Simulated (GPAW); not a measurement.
Runs of GPAW 26.7.0 on TiPd. Symmetry: P4/mmm, No. 123, tetragonal system. The conventional cell has a = 2.815 Å, b = 2.815 Å, c = 3.866 Å, α = 90.00°, β = 90.00°, γ = 90.00°. Around Pd (site symmetry 4/mmm) lie 8 Ti at 2.77 Å and 4 Pd at 2.81 Å. Ti (site symmetry 4/mmm) is surrounded by 8 Pd at 2.77 Å and 4 Ti at 2.81 Å. The cell comes from a database or a generator and needn't be the stable form of this composition.

```tsv
task	level	potentials or basis	cell	k mesh	optimizer	fmax	max steps	convergence	band path	gap on the mesh (eV)	pressure (GPa)	V0 of scaled cells (Å³/atom)	relaxed volume (Å³/atom)	B0 (GPa)
equation of state	PBEsol	PAW data sets generated in the run's folder for this functional, pw	as given	9 × 9 × 7	-	-	-	-	-	-	-	15.00	-	(b)
relaxation of cell and atoms	LDA	the program's PAW data sets (release 1.2.1) made for this functional, pw	relaxed	9 × 9 × 7	BFGS	0.02 eV/Å	60	density=1e-05 forces=0.0001	-	none	0.0	-	14.51	-
band structure	PBEsol	PAW data sets generated in the run's folder for this functional, pw	as given	8 × 8 × 6	-	-	-	-	GXMGZRAZ,XR,MA	-	-3.8	-	-	-
relaxation of cell and atoms	PBEsol	PAW data sets generated in the run's folder for this functional, pw	relaxed	9 × 9 × 7	BFGS	0.02 eV/Å	60	density=1e-05 forces=0.0001	-	none	0.1	-	14.95	-
relaxation of cell and atoms	BLYP	PAW data sets generated in the run's folder for this functional, pw	relaxed	9 × 9 × 7	BFGS	0.02 eV/Å	60	density=1e-05 forces=0.0001	-	none	-0.1	-	(a)	-
band structure	LDA	the program's PAW data sets (release 1.2.1) made for this functional, pw	as given	8 × 8 × 6	-	-	-	-	GXMGZRAZ,XR,MA	-	-9.1	-	-	-
single point	PBEsol	PAW data sets generated in the run's folder for this functional, pw	as given	9 × 9 × 7	-	-	-	-	-	none	-3.9	-	-	-
equation of state	LDA	the program's PAW data sets (release 1.2.1) made for this functional, pw	as given	8 × 8 × 6	-	-	-	-	-	-	-	14.56	-	190
```

Alike in all rows: no spin polarisation; cutoff (eV) 600; smearing fermi-dirac 0.05 eV.

**Question.** Fill in the values left out.

**Answer.** (a) 16.29; (b) 175.

Caveats: the real-space grid changes only in steps as the cell moves (some runs); the cell was scaled at fixed shape and fractional positions, which overstates the stiffness of a crystal with free parameters, most of all of layers and chains (some runs).

A k mesh can miss the band edges, and the runs leave out spin-orbit coupling on Pd.

A gap of «none» marks a metal or a gap under the smearing width.

Not every run made on this cell is shown here.

Timing: 8 timed runs behind this (inputs of 2 atoms) needed 39 s to 4.7 min of wall time each (median 85 s), on one thread of Arm Neoverse V1 or Arm Neoverse V2. Among them: PBEsol single point, 39 s; LDA band structure, 60 s; PBEsol cell relaxation, 81 s; LDA cell relaxation, 90 s; LDA equation of state, 4.4 min; PBEsol equation of state, 4.7 min. Each time covers all that its run computed. The hosts were shared with other jobs.
